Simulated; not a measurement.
# What a change of settings does to a run on CuS

Structure from Materials Project entry mp-558139 (possibly hypothetical), not relaxed further.

First run: DFT, r2SCAN, all-electron LAPW, scalar-relativistic.

Command: `dft run input.yaml --threads 1 --pin off --max-ram 4096MiB --backend cpu --events-out ev --progress --plain --runs-dir out` The run took 100 s on 1 thread of Arm Neoverse V1 (shared host).

```yaml
crystal:
  lattice:
    - [3.3432020598, 0.0, 0.0]
    - [-1.6716010299, 2.8952979137, 0.0]
    - [0.0, 0.0, 6.17982]
  atoms:
    - { symbol: Cu, position: [0.6666666667, 0.3333333333, 0.25] }
    - { symbol: Cu, position: [0.3333333333, 0.6666666667, 0.75] }
    - { symbol: S, position: [0.0, 0.0, 0.5] }
    - { symbol: S, position: [0.0, 0.0, 0.0] }
kpoints:
  mp_grid: { grid: [13, 13, 6] }
  band_path:
    path:
      - [0.0, 0.0, 0.0]
      - [0.5, 0.0, 0.0]
      - [0.3333333333, 0.3333333333, 0.0]
      - [0.0, 0.0, 0.0]
      - [0.0, 0.0, 0.5]
      - [0.5, 0.0, 0.5]
      - [0.3333333333, 0.3333333333, 0.5]
      - [0.0, 0.0, 0.5]
      - [0.5, 0.0, 0.5]
    npoints: 14
scf:
  occupations: { method: fermi_dirac, width: 0.03 }
hamiltonian:
  xc: r2scan
  pseudopotentials: { kind: all_electron, lapw: { basis_error: 0.001 } }
output:
  forces: true
  stress: true
  eigenvalues: true
  fatbands: true
  populations: true
  dos: { projected: true, de: 0.2, e_range: [-14, 8] }
```

Result: converged; pressure -1.35 GPa; no gap on the k mesh; 10 SCF iterations.

The input is then changed:

```diff
@@ -25,4 +25,5 @@
 scf:
   occupations: { method: fermi_dirac, width: 0.03 }
+  mixing: { preconditioner: none }
 hamiltonian:
   xc: r2scan
@@ -32,6 +33,4 @@
   stress: true
   eigenvalues: true
-  fatbands: true
   populations: true
-  dos: { projected: true, de: 0.2, e_range: [-14, 8] }
```

**Question.** Predict the outcome of the changed run.

**Answer.** It converged; energy at zero smearing 0.0 meV/atom from the first run; pressure -1.35 GPa; no gap on the k mesh; 9 SCF iterations.

The results part of its log:

```
SCF 1 converged in 9 iterations: F = -111816.765244 eV  dr2 = 9.85e-9
NSCF: frozen V_eff on 113 k-points
SCF converged after 9 iterations
Free energy (F): -111816.765244 eV
Harris-Foulkes:  -111816.765244 eV  (|F-HF|=4.64e-8)
Internal energy: -111816.756104 eV  (E = F + TS)
E sigma→0 (E₀):  -111816.760674 eV
Entropy (-TS):   -0.009140 eV (-2.285 meV/atom)
Fermi energy:    11.396150 eV
--- Per-component energies (eV) ---
  E_band       = -3402.436241
  E_kinetic    = 113453.401836
  E_xc         = -5103.390997
  E_electrostatic = -220166.766942  (all electrons and nuclei)
  E_smearing   = -0.009140  (= −TS)
  E_closure    = 0.000000  (closes the sum)
  Σ components = -111816.765244   (vs F -111816.765244, Δ=0.00e0)
  Basis errors (estimates in eV, not in F): energy 5.1e-4 per atom: plane waves 4.6e-4 (2.5e-4 summed), levels above the bands 6.0e-140, relativity 7.5e-8, radial functions 4.6e-5, core shells 5.1e-11; eigenvalues (radial functions only) 1.1e-6; not estimated: angular momenta, meshes, grids; target (lapw.basis_error) 1.0e-3; muffin-tin radii S 1.095 Å, Cu 1.377 Å
--- Forces (eV/Å), atoms counted from 1 ---
  atom   1  Cu     0.00000000    -0.00000000     0.00000000
  atom   2  Cu    -0.00000000     0.00000000     0.00000000
  atom   3  S     -0.00000000     0.00000000     0.00000000
  atom   4  S     -0.00000000    -0.00000000     0.00000000
  max |Σ_I F_I| component: 4.63e-18 eV/Å
--- Stress (GPa, compression-positive) ---
       -1.365429       0.000000       0.000000
        0.000000      -1.365429       0.000000
        0.000000       0.000000      -1.317897
  P = ⅓ Tr σ = -1.3496 GPa (-13.496 kbar)
--- Band table (eV; the first three rows and the last of 84) ---
  k-point 0: bands = ["-199.1142", "-199.1142", "-141.8275", "-141.8275", "-141.8050", "-141.8050", "-141.8050", "-141.8050", "-104.7924", "-104.7923", "-60.6894", "-60.6883", "-60.6009", "-60.6009", "-60.6007", "-60.6007", "-4.0400", "-2.4302", "3.6757", "7.8201", "7.8201", "8.3397", "8.3397", "8.3676", "8.6313", "8.6313", "8.6815", "8.6815", "9.0360", "10.0789", "11.6808", "11.6808", "12.0708", "12.0708", "14.8354", "18.9125", "18.9230", "19.1097", "19.1097", "19.8357"]
  k-point 1: bands = ["-199.1142", "-199.1142", "-141.8275", "-141.8275", "-141.8050", "-141.8050", "-141.8050", "-141.8050", "-104.7924", "-104.7923", "-60.6893", "-60.6884", "-60.6009", "-60.6009", "-60.6008", "-60.6008", "-3.9605", "-2.5854", "4.0008", "7.8353", "7.8353", "8.1555", "8.2529", "8.2529", "8.6958", "8.6958", "8.7054", "8.7054", "9.0401", "9.6922", "11.6888", "11.6888", "12.0213", "12.0213", "15.2492", "18.2988", "19.2977", "19.2977", "19.3022", "20.4962"]
  k-point 2: bands = ["-199.1142", "-199.1142", "-141.8275", "-141.8275", "-141.8050", "-141.8050", "-141.8050", "-141.8050", "-104.7924", "-104.7924", "-60.6891", "-60.6886", "-60.6008", "-60.6008", "-60.6008", "-60.6008", "-3.7298", "-2.9556", "4.8680", "7.3132", "7.8852", "7.8852", "8.1058", "8.1058", "8.7579", "8.7579", "8.7746", "8.7746", "9.0558", "9.2482", "11.7210", "11.7210", "11.9070", "11.9070", "16.0037", "17.4823", "19.8194", "19.8194", "20.3223", "21.2864"]
  k-point 83: bands = ["-199.1142", "-199.1142", "-141.8275", "-141.8275", "-141.8050", "-141.8050", "-141.8050", "-141.8050", "-104.7922", "-104.7922", "-60.6885", "-60.6885", "-60.6027", "-60.6027", "-60.6023", "-60.6023", "-1.7212", "-1.7212", "5.6010", "5.6010", "6.6074", "6.6074", "6.8957", "6.8957", "8.8905", "8.8905", "8.9684", "8.9684", "9.3875", "9.3875", "9.5605", "9.5605", "10.7908", "10.7908", "16.2963", "16.2963", "17.2976", "17.2976", "21.5158", "21.5158"]
--- Löwdin populations: 4 sites ---
  site symbol       q [e]
     0     Cu     28.2291
     1     Cu     28.2291
     2      S     16.6220
     3      S     16.6220
  spilling = 0.003309 (of n_electrons = 90.000000)
```
